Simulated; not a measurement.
MnIr: single point with PBEsol

MnIr:

```
Ir Mn
1.0
     1.32460    0.76476    4.23986
    -1.32460    0.76476    4.23986
     0.00000   -1.52951    4.23986
Ir Mn
1 1
Direct
  0.00000 0.00000 0.00000
  0.50000 0.50000 0.50000
```

The cell comes from a database or a generator and needn't be the stable form of this composition.

```yaml
Program: an electronic-structure code
Task: single point
Functional: PBEsol
Potentials_or_basis: built-in PAW
Cutoff: "420 eV (not typed: the program's choice for these potentials)"
k_mesh: 12 × 12 × 12
Occupations: fermi-dirac, width 0.05 eV
Spin: collinear spin, ferromagnetic start
Starting_moments: "[0.6, 4.0] μB"
```

```
Pressure               : -7.8 GPa
Band gap on the k mesh : none (metal or under the smearing width)
Net moment             : 1.19 μB per cell
Absolute moment        : 1.36 μB per cell
Site moments           : Ir -0.06; Mn +1.23 μB
```

Stress tensor (GPa, compression positive):
```
-7.54  0.00  0.00
 0.00 -7.54  0.00
 0.00  0.00 -8.30
```

Levels at points of the mesh, in eV from the Fermi level:
Spin up:
| k point | band 15 | band 16 | band 17 | band 18 | band 19 | band 20 |
| --- | --- | --- | --- | --- | --- | --- |
| (0.00, 0.00, 0.00) | -2.04 | -0.57 | -0.57 | -0.12 | 1.07 | 1.07 |
| (0.00, 0.00, -0.50) | -1.51 | -0.94 | 0.65 | 1.69 | 3.03 | 4.77 |
| (0.00, -0.50, -0.50) | 0.54 | 0.83 | 1.08 | 1.51 | 1.79 | 2.31 |
| (-0.50, -0.50, -0.50) | -1.38 | -1.38 | -0.49 | -0.49 | -0.42 | -0.42 |
Spin down:
| k point | band 11 | band 12 | band 13 | band 14 | band 15 | band 16 | band 17 | band 18 | band 19 | band 20 |
| --- | --- | --- | --- | --- | --- | --- | --- | --- | --- | --- |
| (0.00, 0.00, 0.00) | -3.56 | -3.56 | -1.62 | -1.62 | -1.34 | 0.02 | 0.58 | 0.58 | 1.83 | 1.83 |
| (0.00, 0.00, -0.50) | -3.26 | -3.03 | -2.24 | -1.56 | -1.06 | 0.37 | 1.67 | 1.89 | 3.78 | 4.87 |
| (0.00, -0.50, -0.50) | -4.80 | -2.49 | -1.25 | -0.25 | 1.53 | 1.82 | 1.92 | 2.08 | 2.12 | 2.44 |
| (-0.50, -0.50, -0.50) | -3.98 | -3.39 | -3.39 | -1.39 | -0.47 | -0.47 | -0.32 | -0.32 | 0.93 | 0.93 |

Wall time 48 s on 2 threads of Intel(R) Xeon(R) Processor @ 2.50GHz (Skylake/Cascade Lake), on a shared host, peak memory 0.51 GiB.

Caveat: the moment fell far below its start of 4 μB, so a state of higher moment may lie lower in energy; the PAW data sets come from PBE, with cores solved anew for the run's functional, which leaves a small shift of forces and pressure. Spin-orbit coupling is left out, which matters for the levels of Ir.
